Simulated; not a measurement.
The system is TiS2.

```
Ti S
1.0
     3.41200    0.00000    0.00000
    -1.70600    2.95488    0.00000
     0.00000    0.00000    5.69500
Ti S
1 2
Direct
  0.00000 0.00000 0.00000
  0.66667 0.33333 0.75000
  0.33333 0.66667 0.25000
```

```yaml
Program: an electronic-structure code
Task: relaxation of cell and atoms
Functional: RPBE
Dispersion: D4
Potentials_or_basis: built-in PAW
Cutoff: "420 eV (not typed: the program's choice for these potentials)"
k_mesh: 9 × 9 × 5
Occupations: fermi-dirac, width 0.05 eV
Spin: no spin polarisation
```

At the start: volume 19.14 Å³/atom.

Problem. Where does the relaxation end?

Solution. It ends after 6 steps and the volume is 17.77 Å³/atom (-7.1 %); space group P-3m1 (No. 164, to 0.05 Å).

The path:
| step | energy change (eV) | largest force (eV/Å) | volume (Å³) |
| --- | --- | --- | --- |
| 1 | 0.0000 | 0.1105 | 57.42 |
| 2 | -0.0241 | 0.2785 | 52.46 |
| 3 | -0.0326 | 0.0803 | 53.69 |
| 4 | -0.0340 | 0.0006 | 53.38 |
| 5 | -0.0340 | 0.0005 | 53.32 |
| 6 | -0.0335 | 0.0003 | 53.32 |

Final structure:
```xyz
3
Lattice="3.3567 0.0000 0.0000 -1.6784 2.9070 0.0000 0.0000 0.0000 5.4642" Properties=species:S:1:pos:R:3 pbc="T T T"
Ti    0.0000    0.0000    0.0000
S     1.6784    0.9690    4.0355
S     0.0000    1.9380    1.4287
```

Caveat: the plane-wave basis is chosen anew once the cell has moved, so the energies of steps on either side of that aren't comparable; pairwise dispersion overbinds metals, which lowers pressure and volume; the PAW data sets come from PBE, with cores solved anew for the run's functional, which leaves a small shift of forces and pressure.

Timing: the RPBE+D4 cell relaxation behind this (3 atoms in its input) took 2.9 s (wall time) on 2 threads of AMD EPYC 9R45 (Zen 5), with a peak memory of 0.44 GiB. Command: `dft run input.yaml --threads 2 --pin off --max-ram 5632MiB --backend cpu --events-out ev --progress --plain --runs-dir out`. The host was shared with other jobs. The program was a development build.
